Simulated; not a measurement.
**Bi2Pt: structure and electronic properties**

The task, for Bi2Pt: find the equilibrium cell.

Method: DFT PBE, scalar-relativistic, plane waves, PAW.

**Measured values to compare with.**

All values refer to the layered trigonal polymorph, not the pyrite-type one. Single-crystal X-ray analysis places it in the noncentrosymmetric group P31m, with a = 6.5705 Å and c = 6.1707 Å on hexagonal axes [3]. Rietveld refinement of powder from flux-grown crystals, at 293 K, gives a = 6.5731 ± 0.0006 Å and c = 6.1619 ± 0.0013 Å [5]. The (00l) reflections of a self-flux crystal give c = 6.157 ± 0.008 Å [6]. The a values from the single-crystal analysis and the Rietveld refinement differ by 0.0026 Å. The three c values quoted here span 0.014 Å, but the last of them is uncertain by 0.008 Å.

The compound is a metal and is diamagnetic up to room temperature, with a slight rise in susceptibility below 50 K [6]. In a self-flux crystal with a residual resistance ratio of 640, the zero-field resistivity at 300 K is 76.8 μΩ cm [1].

De Haas–van Alphen oscillations at 2 K, with the field along c, give frequencies of 41 T (α), 510 T (β), 1220 T (γ) and 3000 T (η) [1]. Shubnikov–de Haas data with the field tilted 30° from c give 40 T (α) and 350 T (β) [1]. Measurements up to 40 T, at about the same tilt, add 1240 T (γ), 3030 T (η) and 5110 T (λ) [1]. The source ascribes the change in β to the field direction [1], so a computed orbit must be taken at the matching angle. A separate crystal shows a single peak at 345 T, at 2.5 K and a tilt of about 20° [4]. This is close to the β value at 30°, although a steady change with angle would put it between 350 and 510 T. The cyclotron masses at 30° tilt, from thermal damping, are 0.44 ± 0.005 m₀ for α and 0.31 ± 0.015 m₀ for β [1].

Photoemission at 40 K on crystals cleaved in situ shows Rashba-like bulk bands crossing at M, about 520 meV below the Fermi level [2][3]. Along M–Γ the Rashba energy is 98 ± 2 meV. With the measured momentum offset, a parabolic model turns this into a Rashba parameter of 4.36 ± 0.14 eV Å [2][3]. The largest splitting is 384 meV along Γ–M [3] and about 160 meV along M–L, the latter traced by varying the photon energy [2][3].

Resistive superconducting transitions in bulk crystals lie near 600 mK [4][5]; one of them is broad and was recorded at a current of 0.5 mA [5]. An exfoliated flake 57 nm thick reaches zero resistance at 370 mK [4], a value that belongs to the thin flake and not to the bulk.

The least secure entry is the small δ pocket, with a frequency of 3.8 T for field along c and a mass of 0.21 m₀ [1]. Oscillations are visible from about 1 T [1], which leaves fewer than four periods to fix the frequency. For a parabolic band the two numbers imply a Fermi energy of roughly 2 meV, too small to be a fair test of a calculated band structure.

Sources

[1] "A possible candidate for triply degenerate point fermions in trigonal layered PtBi2" (2018, doi:10.1038/s41467-018-05730-3)
[2] "Rashba-like spin splitting along three momentum directions in trigonal layered PtBi2" (2019, arXiv:1910.12671)
[3] "Rashba-like spin splitting along three momentum directions in trigonal layered PtBi2" (2019, doi:10.1038/s41467-019-12805-2)
[4] "Berezinskii-Kosterlitz-Thouless transition in the type-I Weyl semimetal PtBi$_2$" (2021, arXiv:2101.01620)
[5] "Polymorphic PtBi2: Growth, structure and superconducting properties" (2020, arXiv:2002.03976)
[6] "Enhanced weak superconductivity in trigonal $\gamma$-PtBi$_2$" (2023, arXiv:2309.00105)

The values used for the comparison:

From “Rashba-like spin splitting along three momentum directions in trigonal layered PtBi2”, 2019, arxiv:1910.12671, for a bulk crystal of Bi2Pt: lattice constant a 6.5705 Å.

From “Rashba-like spin splitting along three momentum directions in trigonal layered PtBi2”, 2019, pmc:6802102, for a bulk crystal of Bi2Pt: lattice constant c 6.1707 Å.

The results are compared with them further down.

### 1 The starting structure

It takes space group P31m (No. 157, trigonal). Conventional cell: a = 6.620 Å, b = 6.620 Å, c = 6.347 Å, α = 90.00°, β = 90.00°, γ = 120.00°. Bi (site symmetry 3m) is surrounded by 3 Pt at 2.74 Å. Bi (site symmetry 3) has 3 Pt at 2.81 Å as nearest neighbours. Bi (site symmetry m) has 3 Pt at 2.83 to 2.85 Å as nearest neighbours. Pt (site symmetry m) has 6 Bi at 2.74 to 2.85 Å and 2 Pt at 3.05 Å as nearest neighbours.

Coordinates:

```cif
data_structure
_symmetry_space_group_name_H-M 'P 1'
_symmetry_Int_Tables_number 1
_cell_length_a 6.6200
_cell_length_b 6.6200
_cell_length_c 6.3472
_cell_angle_alpha 90.000
_cell_angle_beta 90.000
_cell_angle_gamma 120.000
_cell_volume 240.89
loop_
_atom_site_label
_atom_site_type_symbol
_atom_site_fract_x
_atom_site_fract_y
_atom_site_fract_z
_atom_site_occupancy
Bi1 Bi 0.00000 0.00000 0.33120 1
Bi2 Bi 0.66667 0.33333 0.21280 1
Bi3 Bi 0.33333 0.66667 0.21280 1
Bi4 Bi 0.61255 0.00000 0.73393 1
Bi5 Bi 0.00000 0.61255 0.73393 1
Bi6 Bi 0.38745 0.38745 0.73393 1
Pt1 Pt 0.26571 0.00000 0.99990 1
Pt2 Pt 0.00000 0.26571 0.99990 1
Pt3 Pt 0.73429 0.73429 0.99990 1
```

The structure comes from the Materials Project (structure only).

### 2 Quick check of gap, pressure and forces

File input.yaml:

```yaml
crystal:
  lattice:
    - [6.6199725988, 0.0, 0.0]
    - [-3.3099862994, 5.7330644429, 0.0]
    - [0.0, 0.0, 6.34723732]
  atoms:
    - { symbol: Bi, position: [0.0, 0.0, 0.33119534] }
    - { symbol: Bi, position: [0.66666667, 0.33333333, 0.21280371] }
    - { symbol: Bi, position: [0.33333333, 0.66666667, 0.21280371] }
    - { symbol: Bi, position: [0.61254754, 0.0, 0.73392804] }
    - { symbol: Bi, position: [0.0, 0.61254754, 0.73392804] }
    - { symbol: Bi, position: [0.38745246, 0.38745246, 0.73392804] }
    - { symbol: Pt, position: [0.26570798, 0.0, 0.99990404] }
    - { symbol: Pt, position: [0.0, 0.26570798, 0.99990404] }
    - { symbol: Pt, position: [0.73429202, 0.73429202, 0.99990404] }
basis:
  ecutwfc: 420
kpoints:
  mp_grid: { grid: [3, 3, 4] }
hamiltonian:
  xc: pbe
scf:
  occupations: { method: gaussian, width: 0.1 }
output:
  forces: true
  stress: true
  eigenvalues: true
```

The run is started by

```
$ dft run input.yaml --threads 4 --pin off --max-ram 10240MiB --backend cpu --events-out ev --progress --plain --runs-dir out
```

Output (excerpt; [...] marks lines left out):

```text
[...]
SCF converged after 7 iterations
Free energy (F): -111950.348988 eV
[...]
E sigma→0 (E₀):  -111950.340912 eV
Entropy (-TS):   -0.016151 eV (-1.795 meV/atom)
Fermi energy:    13.234430 eV
[...]
--- Forces (eV/Å), atoms counted from 1 ---
  atom   1  Bi    -0.00000000     0.00000000     0.35817379
  atom   2  Bi    -0.00000000     0.00000000     0.16115298
  atom   3  Bi    -0.00000000     0.00000000     0.16115298
  atom   4  Bi    -0.13860614     0.00000000    -0.23942714
  atom   5  Bi     0.06930307    -0.12003644    -0.23942714
  atom   6  Bi     0.06930307     0.12003644    -0.23942714
  atom   7  Pt    -0.06028839     0.00000000     0.01259309
  atom   8  Pt     0.03014420    -0.05221128     0.01259309
[...]
--- Stress (GPa, compression-positive) ---
        2.038430       0.000000       0.000000
        0.000000       2.038430       0.000000
        0.000000       0.000000       2.033797
  P = ⅓ Tr σ = 2.0369 GPa (20.369 kbar)
--- Band table (eV; the first three rows and the last of 10) ---
[...]
```

Run time: 3.8 s. Hardware: 4 threads of Intel Xeon Platinum 8488C (Sapphire Rapids), shared host; peak memory 0.82 GiB.

From the probe: pressure 2.0 GPa, largest force 0.36 eV/Å, gap on this mesh none (metal). The gap decides the next run's mesh: 6×6×6 points.

### 3 Relaxing cell and atoms

input.yaml: that of step 2 with these lines changed.

```diff
@@ -18,3 +18,3 @@
 kpoints:
-  mp_grid: { grid: [3, 3, 4] }
+  mp_grid: { grid: [6, 6, 6] }
 hamiltonian:
@@ -27 +27,6 @@
   eigenvalues: true
+relax:
+  adjacent_minimum: "off"
+  f_tol: 0.005
+  max_steps: 80
+  cell: { stress_tol: 0.05 }
```

The run is started by

```
$ dft run input.yaml --threads 4 --pin off --max-ram 10240MiB --backend cpu --events-out ev --progress --plain --runs-dir out
```

Output:

```text
Warning: RAYON_NUM_THREADS=4 ignored (pool sized by the plan → 4); use --threads N
Engine: dft, x86_64-unknown-linux-gnu
Pseudopotentials: kind: paw
Pseudopotential: Bi, paw, valence charge 15, recommended cutoff 420 eV (normal), Bi.paw
Pseudopotential: Pt, paw, valence charge 18, recommended cutoff 420 eV (normal), Pt.paw
Functional definition: PBE
  parameter kappa = 0.804
  parameter beta = 0.06672455060314922
  exchange = pbe_x(kappa = kappa, mu = beta*pi^2/3)
  correlation = pbe_c(beta = beta)
Crystal: 9 atoms, lattice volume = 240.895 Å³
Basis set: ecut = 420 eV, 4665 PW (Γ), exchange–correlation on 90×90×90 points (8 copies of the dense FFT grid, shifted against one another)
Bands: 87, of which v1, the nominal top of the filled ones, is band 72 counted from 1 (71 counted from 0)
Symmetry: 6 space group operations
Space group: P31m (ITA 157), of the structure as read, at distance tolerance 6.2e-5 Å
k-points: 34 of 216 (time reversal used)
Non-local potential: Bi, projectors of the file, l = 0: 2, l = 1: 2, l = 2: 2, l = 3: 2
Non-local potential: Pt, projectors of the file, l = 0: 3, l = 1: 2, l = 2: 2, l = 3: 1
PAW form: soft (Blöchl's): semilocal exchange-correlation on the pseudo side does not see the compensation charge
PAW one-centre angular grid: Bi, 590 points (default); XC on 64 Gauss nodes
PAW one-centre angular grid: Pt, 590 points (default); XC on 64 Gauss nodes
Initial density: superposition of atomic densities (neutral atoms: chi_scale 0, normalization atom), corrected by the library's trained network
Initial wavefunctions: pseudopotential atomic-orbital guess
Functional: x = pbe(κ = 0.804, μ = 0.2195149727645171), c = pbe(β = 0.06672455060314922)
SCF iter   1: F=—  HF=-111950.301213 eV  |F-HF|=—  |Δ(HF+E_count)|=         —  Δρ=2.65e-3  dr2=1.42e-2  ethr=1.77e-3  ⟨swp⟩=6.6  Hψ=11215  notcnv=0  defer=53
preconditioner: auto → Kerker (q_TF=auto, 2.504 Å⁻¹)  [metal: Δε(μ)=0.022 eV  Ē_g=17.120 eV  σ=0.100 eV  W_gap=0.12  n_scr=70 (ndim 8)  ℏωp=26.2 eV  f_vac=0.004  D(μ)=3.60/eV (n_scr^D=20)]
SCF iter   2: F=—  HF=-111950.304168 eV  |F-HF|=—  |Δ(HF+E_count)|=   2.96e-3  Δρ=1.55e-3  dr2=5.28e-3  ethr=9.88e-6  ⟨swp⟩=3.0  Hψ=6104  notcnv=0  defer=60
SCF iter   3: F=—  HF=-111950.304349 eV  |F-HF|=—  |Δ(HF+E_count)|=   1.80e-4  Δρ=2.73e-4  dr2=2.36e-4  ethr=3.67e-6  ⟨swp⟩=2.0  Hψ=3913  notcnv=0  defer=60
SCF iter   4: F=—  HF=-111950.304318 eV  |F-HF|=—  |Δ(HF+E_count)|=   3.11e-5  Δρ=8.82e-5  dr2=3.30e-5  ethr=1.64e-7  ⟨swp⟩=2.0  Hψ=4638  notcnv=0  defer=60
SCF iter   5: F=—  HF=-111950.304093 eV  |F-HF|=—  |Δ(HF+E_count)|=   2.25e-4  Δρ=3.55e-5  dr2=5.44e-6  ethr=2.29e-8  ⟨swp⟩=2.1  Hψ=3694  notcnv=0  defer=60
SCF iter   6: F=—  HF=-111950.304093 eV  |F-HF|=—  |Δ(HF+E_count)|=   7.21e-7  Δρ=1.07e-5  dr2=4.27e-7  ethr=3.78e-9  ⟨swp⟩=2.0  Hψ=3702  notcnv=0  defer=60
SCF iter   7: F=-111950.304093 eV  HF=-111950.304093 eV  |F-HF|=8.28e-9  |Δ(HF+E_count)|=   1.20e-7  Δρ=3.52e-6  dr2=4.06e-8  ethr=6.94e-11  ⟨swp⟩=11.2  Hψ=14126  notcnv=0
SCF 1 converged in 7 iterations: F = -111950.304093 eV  dr2 = 4.06e-8
relax step   1: F+E_penalty+E_count = -111950.30409339 eV  Δ(F+E_penalty+E_count) = +0.000e0 eV  max|allowed force component| = 4.502e-1 eV/Å  Δτ_max = 0.0000 Å  P = +2.092 GPa  Ω = 240.895 Å³  (7 SCF iters, dr2 threshold 1.00e-7 eV, accepted)
[... from here on, the SCF cycles and remarks between the steps are left out ...]
relax step   2: F+E_penalty+E_count = -111950.27066217 eV  Δ(F+E_penalty+E_count) = +3.343e-2 eV  max|allowed force component| = 5.480e-1 eV/Å  Δτ_max = 0.0750 Å  P = -2.713 GPa  Ω = 251.237 Å³  energy of the carried Pulay correction = -2.932e-3 eV  (7 SCF iters, dr2 threshold 9.00e-7 eV, rejected (line search))
relax step   3: F+E_penalty+E_count = -111950.34916951 eV  Δ(F+E_penalty+E_count) = -4.508e-2 eV  max|allowed force component| = 5.230e-2 eV/Å  Δτ_max = 0.0370 Å  P = +0.213 GPa  Ω = 244.176 Å³  energy of the carried Pulay correction = -9.437e-4 eV  (10 SCF iters, accepted)
relax step   4: F+E_penalty+E_count = -111950.33569779 eV  Δ(F+E_penalty+E_count) = +1.347e-2 eV  max|allowed force component| = 1.493e-1 eV/Å  Δτ_max = 0.0608 Å  P = +0.013 GPa  Ω = 246.185 Å³  energy of the carried Pulay correction = -1.515e-3 eV  (7 SCF iters, dr2 threshold 2.40e-7 eV, rejected (line search))
relax step   5: F+E_penalty+E_count = -111950.35323828 eV  Δ(F+E_penalty+E_count) = -4.069e-3 eV  max|allowed force component| = 3.300e-2 eV/Å  Δτ_max = 0.0235 Å  P = -0.016 GPa  Ω = 244.150 Å³  energy of the carried Pulay correction = -9.362e-4 eV  (10 SCF iters, accepted)
relax step   6: F+E_penalty+E_count = -111950.35349869 eV  Δ(F+E_penalty+E_count) = -2.604e-4 eV  max|allowed force component| = 6.980e-3 eV/Å  Δτ_max = 0.0088 Å  P = +0.020 GPa  Ω = 243.775 Å³  energy of the carried Pulay correction = -8.290e-4 eV  (6 SCF iters, dr2 threshold 6.81e-8 eV, accepted)
relax step   7: F+E_penalty+E_count = -111950.35351422 eV  Δ(F+E_penalty+E_count) = -1.553e-5 eV  max|allowed force component| = 2.056e-3 eV/Å  Δτ_max = 0.0016 Å  P = -0.002 GPa  Ω = 243.885 Å³  energy of the carried Pulay correction = -8.606e-4 eV  (6 SCF iters, dr2 threshold 3.04e-9 eV, accepted)
relax step   8: F+E_penalty+E_count = -111950.35431761 eV  Δ(F+E_penalty+E_count) = -8.034e-4 eV  max|allowed force component| = 2.054e-3 eV/Å  Δτ_max = 0.0000 Å  P = -0.005 GPa  Ω = 243.885 Å³  stress off target by 8.71e-3 GPa  SCF on the basis re-selected at this cell (its energy is not comparable with the rows above)  (8 SCF iters)
basis re-selected at this cell: Δ(F+E_penalty+E_count) = -8.034e-4 eV, ΔP = -0.003 GPa vs the last step (what re-selecting the basis moved, of the pressure what is left beyond the Pulay correction that the steps carried, after the strain that the cell walked since its last selection, with what the two solves' SCF thresholds leave and, on support functions, any second-order correction that the steps lacked; it is no measure of the basis error at this ecutwfc). This SCF's stress stands 8.71e-3 GPa from its target on what of the cell is left free (relax.cell.stress_tol is 5.00e-2 GPa) and its largest allowed force component is 2.05e-3 eV/Å (relax.f_tol is 5.00e-3 eV/Å): within both
SCF converged after 8 iterations
Free energy (F): -111950.354318 eV
Harris-Foulkes:  -111950.354318 eV  (|F-HF|=1.46e-11)
Internal energy: -111950.335854 eV  (E = F + TS)
E sigma→0 (E₀):  -111950.345086 eV
Entropy (-TS):   -0.018463 eV (-2.051 meV/atom)
Fermi energy:    13.071438 eV
--- Per-component energies (eV) ---
  E_band       = -1312.469768
  E_kinetic    = 3728.760697
  E_local      = -16869.767037  (includes V_loc(G=0)·N_el)
  E_nonlocal   = 3961.840574
  E_hartree    = 6114.566663
  E_xc         = -1692.682780
  E_vxc        = -1773.718155  (∫ρ·V_xc dr)
  E_paw        = -92345.264925  (= ΣΔE_a)
  E_vpaw       = -2588.717160  (= ΣTr[D̂ρ^β])
  E_aug_tail   = -0.002013  (compensation charges beyond the density's cutoff)
  E_ewald      = -14847.787033
  E_smearing   = -0.018463  (= −TS)
  E_closure    = 0.000000  (closes the sum)
  Σ components = -111950.354318   (vs F -111950.354318, Δ=0.00e0)
--- Forces (eV/Å), atoms counted from 1 ---
  atom   1  Bi    -0.00000000     0.00000000     0.00109361
  atom   2  Bi     0.00000000     0.00000000     0.00015268
  atom   3  Bi     0.00000000    -0.00000000     0.00015268
  atom   4  Bi     0.00205384     0.00000000     0.00119616
  atom   5  Bi    -0.00102692     0.00177868     0.00119616
  atom   6  Bi    -0.00102692    -0.00177868     0.00119616
  atom   7  Pt    -0.00025887     0.00000000    -0.00166248
  atom   8  Pt     0.00012943    -0.00022418    -0.00166248
  atom   9  Pt     0.00012943     0.00022418    -0.00166248
  max |Σ_I F_I| component: 1.58e-8 eV/Å
--- Stress (GPa, compression-positive) ---
       -0.003125      -0.000000      -0.000000
       -0.000000      -0.003125      -0.000000
       -0.000000      -0.000000      -0.008705
  P = ⅓ Tr σ = -0.0050 GPa (-0.050 kbar)
--- Band table (eV; the first three rows and the last of 34) ---
  k-point 0: bands = ["-85.3387", "-85.3364", "-85.3364", "-39.6605", "-39.6247", "-39.6247", "-39.5838", "-39.5838", "-39.5637", "-39.5422", "-39.5178", "-39.5178", "-9.9106", "-9.9106", "-9.9096", "-9.8947", "-9.8844", "-9.8844", "-9.8658", "-9.8658", "-9.8466", "-9.8411", "-9.8411", "-9.8337", "-9.8306", "-9.8306", "-9.8292", "-9.8213", "-9.8213", "-9.8122", "-9.8122", "-9.8038", "-9.8035", "-9.8035", "-9.7969", "-9.7926", "-9.7926", "-9.7804", "-9.7804", "-9.7673", "-9.7673", "-9.7513", "0.0371", "2.2363", "2.4552", "2.5576", "2.6409", "2.6409", "7.1281", "7.8621", "7.8621", "8.4752", "8.5634", "8.6292", "8.6292", "9.1956", "9.3271", "9.3271", "9.6174", "9.6174", "9.8972", "9.8972", "10.2798", "10.3707", "10.6400", "10.6400", "11.6546", "11.8793", "12.0746", "12.0746", "12.4110", "12.4110", "13.3697", "13.3697", "13.6695", "13.7224", "14.8570", "14.8570", "16.1337", "16.3581", "16.3581", "16.9627", "16.9627", "17.1753", "18.3743", "20.9822", "20.9822"]
[... 3 lines left out ...]
--- Relaxed structure (7 steps of the walk, 5 accepted, 1 SCFs on fresh bases) ---
  F+E_penalty+E_count = -111950.35431761 eV   max|allowed force component| = 2.054e-3 eV/Å   (the final SCF, on the basis selected at the relaxed cell)
  cell:  # Å, volume = 243.8853 Å³
    - [6.681775978951688, 0.0, 2.732076338585679e-34]
    - [-3.340887989475844, 5.786587740168797, -1.3660381692928395e-34]
    - [2.6195179267857015e-34, -7.001355072166695e-85, 6.307702284535141]
  atoms:
    - { symbol: Bi, position: [2.72962401859417e-21, -7.143671195514219e-102, 0.34198468583310404] }
    - { symbol: Bi, position: [0.6666666666666665, 0.3333333333333333, 0.2117070879371978] }
    - { symbol: Bi, position: [0.3333333333333333, 0.6666666666666666, 0.2117070879371978] }
    - { symbol: Bi, position: [0.6083080807632362, 0.0, 0.7310076942693525] }
    - { symbol: Bi, position: [1.6653345369377348e-16, 0.6083080807632365, 0.7310076942693525] }
    - { symbol: Bi, position: [0.39169191923676355, 0.3916919192367636, 0.7310076942693525] }
    - { symbol: Pt, position: [0.2606911663075877, -1.4287342391028437e-101, 0.9999590184948146] }
    - { symbol: Pt, position: [2.7755575615628914e-17, 0.26069116630758776, 0.9999590184948146] }
    - { symbol: Pt, position: [0.7393088336924122, 0.7393088336924122, 0.9999590184948146] }
```

Wall time 91 s (4 threads of Intel Xeon Platinum 8488C (Sapphire Rapids), shared host); peak memory 1.1 GiB.

Step by step:

```
step  E - E(step 1) (eV/cell)  largest force component (eV/Å)  pressure (GPa)  volume (Å³)
   1                   0.0000                          0.4502            2.09       240.89
   2                   0.0334                          0.5481           -2.71       251.24
   3                  -0.0451                          0.0523            0.21       244.18
   4                  -0.0316                          0.1493            0.01       246.19
   5                  -0.0491                          0.0330           -0.02       244.15
   6                  -0.0494                          0.0070            0.02       243.77
   7                  -0.0494                          0.0021            0.00       243.89
   8                  -0.0502                          0.0021            0.00       243.89
```

Step 1 is the start. Step 8 repeats the geometry before it on a plane-wave basis chosen anew for that cell, so its energy need not be comparable with the rows above. Steps 2, 4 were tried and not accepted.

|  | before | after | change |
| --- | --- | --- | --- |
| a (Å) | 6.620 | 6.682 | +0.9 % |
| b (Å) | 6.620 | 6.682 | +0.9 % |
| c (Å) | 6.347 | 6.308 | -0.6 % |
| volume (Å³/atom) | 26.77 | 27.10 | +1.2 % |
| shortest distance (Å) | 2.741 | 2.773 | +1.1 % |
| space group (0.01 Å) | P31m | P31m | same |

The run keeps the 6 symmetry operations of the start, so it could not have lowered the symmetry.

### 4 What came out

| quantity | value |
| --- | --- |
| relaxed cell | a = 6.682 Å, b = 6.682 Å, c = 6.308 Å, α = 90.00°, β = 90.00°, γ = 120.00° |
| space group (0.01 Å) | P31m (No. 157) |
| volume | 27.10 Å³/atom |
| formation energy (elements from runs with the same settings, not shown) | -0.22 eV/atom |

What this shows: The cell grew by 1.2 % in volume on relaxing. The shape changed too: the edges of the input's cell moved by +0.9, +0.9, -0.6 %. Against the measured lattice constant a of Bi2Pt, 6.5705 Å (“Rashba-like spin splitting along three momentum directions in trigonal layered PtBi2”, 2019, arxiv:1910.12671), the calculated 6.682 Å is off by +1.7 %. 2 values of this kind are on record (6.5705 to 6.571 Å); this one was drawn at random among those near their median. Measured lattice constant c of Bi2Pt: 6.1707 Å (“Rashba-like spin splitting along three momentum directions in trigonal layered PtBi2”, 2019, pmc:6802102). This calculation gives 6.308 Å (+2.2 %). 2 values of this kind are on record (6.159 to 6.1707 Å); this one was drawn at random among those near their median. That is the cell relaxed with PBE, without thermal expansion or zero-point motion. The runs treat Bi, Pt without spin-orbit coupling.
